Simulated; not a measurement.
NbInS₂: computed properties

All numbers below come from an electronic-structure code, DFT r2SCAN, scalar-relativistic, plane waves, PAW.

Cutoff 500 eV; k points 15×15×6 on the computed 4-atom cell (Γ-centred); Gaussian smearing, width 0.10 eV; no spin polarisation.

The structure is relaxed at this level of theory with its symmetry kept. Whether it is the stable form of this composition wasn't checked.

```
Nb In S
1.0
     3.32317    0.00000    0.00000
    -1.66159    2.87795    0.00000
     0.00000    0.00000    8.71151
Nb In S
1 1 2
Direct
  0.66667 0.33333 0.50000
  0.33333 0.66667 0.00000
  0.33333 0.66667 0.67898
  0.33333 0.66667 0.32102
```

```json
{
 "Space group": "P-6m2 (No. 187)",
 "Volume per atom": "140.6 bohr³",
 "Formation energy from the elements' standard states (uncorrected)": "-1.044 eV/atom",
 "Generalised Kohn–Sham band gap": "none (metal)",
 "Density of states at the Fermi level": "1.66 states/eV per cell",
 "Löwdin character within 0.5 eV of the Fermi level": "Nb 4d 49 %, S 3p 17 %, In 5p 15 %, In 5s 14 %",
 "Bulk modulus": "56 GPa",
 "Its pressure derivative": "6.1",
 "Bader charges (e)": "Nb (1 in the cell) 1.58, In (1 in the cell) 0.40, S (2 in the cell) -0.99"
}
```

Cost: 6 runs of about 23 core-minutes in all, on Arm Neoverse V1 (shared hosts).